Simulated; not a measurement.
## Which way does KCl + AgI ⇌ KI + AgCl run?

Plane-wave DFT with scalar-relativistic PAW potentials, cutoff 420 eV, Γ-centred meshes chosen by cell and gap, Gaussian smearing with energies taken to zero width. Every cell was relaxed (cell and atoms) in a run of its own, within the symmetry of its start. Functional: PBE.

Total energies hold large constants for each element; a whole number of eV per atom of each element is taken off below, which cancels in a balanced reaction.

| compound | lowest structure computed | structures tried | V (Å³/atom) | gap on mesh (eV) | E (eV per formula unit, common shift removed) |
| --- | --- | --- | --- | --- | --- |
| KCl | Fm-3m | 5 | 32.43 | 5.05 | -4.2261 |
| AgI | F-43m | 4 | 36.40 | 1.34 | -0.0072 |
| KI | Fm-3m | 6 | 46.23 | 3.86 | -2.6977 |
| AgCl | P6_3mc | 10 | 27.83 | 1.31 | -0.9515 |

Question: Work out the reaction energy at 0 K.

Answer: ΔE = E(KI) + E(AgCl) − E(KCl) − E(AgI) = 0.584 eV, or 56 kJ per mole of reaction (146 meV/atom). The left side is lower: K takes Cl and Ag takes I. Pauling's electronegativities (K 0.82, Ag 1.93; Cl 3.16, I 2.66) would pair K with Cl, the most ionic bond; the result follows that. All four are computed as solids; where they are solids at ordinary conditions entropy changes little. A lower structure that wasn't tried would shift the value, and mixed crystals may lie lower than either side. This functional puts AgCl lowest in P6_3mc, which isn't its usual phase at room temperature.

Spin-orbit coupling is left out, which matters for the bands of heavy elements. An odd mesh misses points on the zone edge, so a gap read on it can be too wide.

Run times: 4 timed runs behind this (PBE cell relaxation; inputs of 2 to 4 atoms) took 1.5 to 64 s of wall time each, on 1 to 4 threads of various Arm Neoverse and Intel Xeon processors (where recorded). Some hosts were shared, and the program was a development build.
